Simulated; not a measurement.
W$_{2}$C: levels along high-symmetry lines

```yaml
crystal:
  lattice:
    - [3.07005, 0.00000, 0.00000]
    - [-1.53502, 2.65874, 0.00000]
    - [0.00000, 0.00000, 4.67843]
  atoms:
    - { symbol: W, position: [0.33333, 0.66667, 0.74633] }
    - { symbol: W, position: [0.66667, 0.33333, 0.25367] }
    - { symbol: C, position: [0.00000, 0.00000, 0.00000] }
```

Atom numbers follow the list: W1, W2, C3.

Structure from Materials Project entry mp-1008625 (possibly hypothetical), not relaxed further.

Spin–orbit coupling is left out, though it moves levels of the heavy atoms by tenths of an eV or more.

The calculation used DFT, r2SCAN, all-electron LAPW, scalar-relativistic.

The runs use a Γ-centred 14×14×8 k mesh, Fermi–Dirac smearing of 0.05 eV, basis error target 1 meV/atom, no spin polarisation.

Points in fractions of the reciprocal vectors of this cell: Γ (0, 0, 0), M (0.5, 0, 0), K (0.333, 0.333, 0), A (0, 0, 0.5), L (0.5, 0, 0.5), H (0.333, 0.333, 0.5). The path joins them by straight lines in the order Γ–M–K–Γ–A–L–H–A–L; legs that retrace an earlier one aren't tabulated. Energies are in eV from the Fermi level.

Task: Is there a gap?

Result: none: bands cross the Fermi level, a metal.

Task: List the levels between -5 and 5 eV at the symmetry points.

Result: 
Γ: -4.34, -1.48, -1.39 (×2), -1.10 (×2), 0.62 (×2), 1.66
M: -3.69, -1.93, 1.48, 2.37, 2.65, 3.22, 3.33, 3.62, 3.93
K: -4.48, -3.77 (×2), 1.04 (×2), 2.38, 2.40 (×2), 3.92
A: -3.37, -3.01, -2.34 (×2), 1.04 (×2), 1.74 (×2), 3.51, 4.58, 4.83 (×2)
L: -4.21, -2.89, -2.68, -0.53, 0.28, 2.14, 2.70, 3.01, 3.34
H: -3.24, -2.95 (×2), -0.39, 0.58 (×2), 3.52 (×2)

Time and hardware: the run behind this (3 atoms in its input) took 2.5 min on one thread (processor not recorded). The program was a development build.
